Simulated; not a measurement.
The calculation used DFT PBE, scalar-relativistic, plane waves, PAW. Settings: cutoff 420 eV, Γ-centred meshes spaced at most about 0.3 Å⁻¹, and about 0.25 Å⁻¹ or finer for metals (2π included), Gaussian smearing. No spin polarisation in the final relaxations.

All energies are static (0 K, no zero-point motion).

Two forms of ZrBr were relaxed alike.

A.

```
Zr Br
1.0
     3.06143   -1.76746    0.00000
     3.06143    1.76746    0.00000
    -2.61519    0.00000   10.42943
Zr Br
2 2
Direct
  0.71460 0.71460 0.11228
  0.28540 0.28540 0.88772
  0.12539 0.12539 0.29364
  0.87461 0.87461 0.70636
```

B.

```
Zr Br
1.0
     1.76754    1.02049   10.44360
    -1.76754    1.02049   10.44360
     0.00000   -2.04098   10.44360
Zr Br
2 2
Direct
  0.20405 0.20405 0.20405
  0.79595 0.79595 0.79595
  0.40225 0.40225 0.40225
  0.59775 0.59775 0.59775
```

Problem. Which form is favoured at zero pressure, and by what margin per atom?

Solution. They are level within the accuracy (under 1 meV/atom apart). A has space group C2/m (No. 12), 28.2 Å³/atom and no gap on its mesh; B has space group R-3m (No. 166), 28.3 Å³/atom and no gap. In A, around Zr lie 3 Br at 2.78 Å, 3 Zr at 3.11 Å and 6 Zr at 3.53–3.54 Å; around Br lie 3 Zr at 2.78 Å and 6 Br at 3.53–3.54 Å. In B, Zr has 3 Br at 2.78 Å, 3 Zr at 3.11 Å and 6 Zr at 3.54 Å; Br has 3 Zr at 2.78 Å and 6 Br at 3.54 Å. Origin: A is a Materials Project cell, relaxed; B is a cell as deposited in COD, relaxed.

No dispersion correction is applied, so the spacing and binding between layers, chains or molecules are poorly described (C2/m, R-3m), and this can change margins and order among such cells. The zero gap of C2/m, R-3m may come from the functional, which often closes small gaps, or the cell may be a true semimetal.

Timing: of two of the runs behind this (PBE cell relaxation; inputs of 4 atoms), the shorter needed 68 s of wall time and the longer 6.4 min, on one thread of Intel Xeon 6975P-C (Granite Rapids). Launch command: `dft run input.yaml --threads 1 --pin off --max-ram 2560MiB --backend cpu --events-out ev --progress --plain --runs-dir out`. The hosts were shared, so the times are rough. The program was a development build.
